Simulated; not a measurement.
Runs of the program on CuI. It takes space group P6_3mc (No. 186, hexagonal). Conventional cell: a = 4.310 Å, b = 4.310 Å, c = 7.090 Å, α = 90.00°, β = 90.00°, γ = 120.00°. Around I (site symmetry 3m) lie 4 Cu at 2.62 to 2.73 Å. Cu (site symmetry 3m) is surrounded by 4 I at 2.62 to 2.73 Å. Measurements of this composition are mostly on another form, of space group No. 216.

```tsv
level	gap on the mesh (eV)	pressure (GPa)	largest force (eV/Å)
LDA	0.92	-5.0	0.11
r2SCAN	1.59	(a)	0.14
PBEsol	0.99	(b)	0.13
PBE	1.10	-0.4	0.15
```

Alike in all rows: task band structure; potentials or basis all-electron LAPW, scalar-relativistic; no spin polarisation; cell as given; k mesh 7 × 7 × 4; cutoff (eV) 263; smearing fermi-dirac 0.05 eV; basis error allowed 0.002 eV/atom.

Task: Fill in the values left out.

Result: (a) -1.6; (b) -3.2.

Caveats: spin-orbit coupling is left out, which moves the levels of the heavy elements.

A k mesh can miss the band edges, and the runs leave out spin-orbit coupling on I.

Wall time of the runs with 4 atoms in the input: LDA band structure, 54 s; PBEsol band structure, 55 s; PBE band structure, 56 s; r2SCAN band structure, 57 s. They ran on 2 threads of Arm Neoverse V1. Each time covers all that its run computed. The hosts were shared, so the times are rough. The program was a development build.
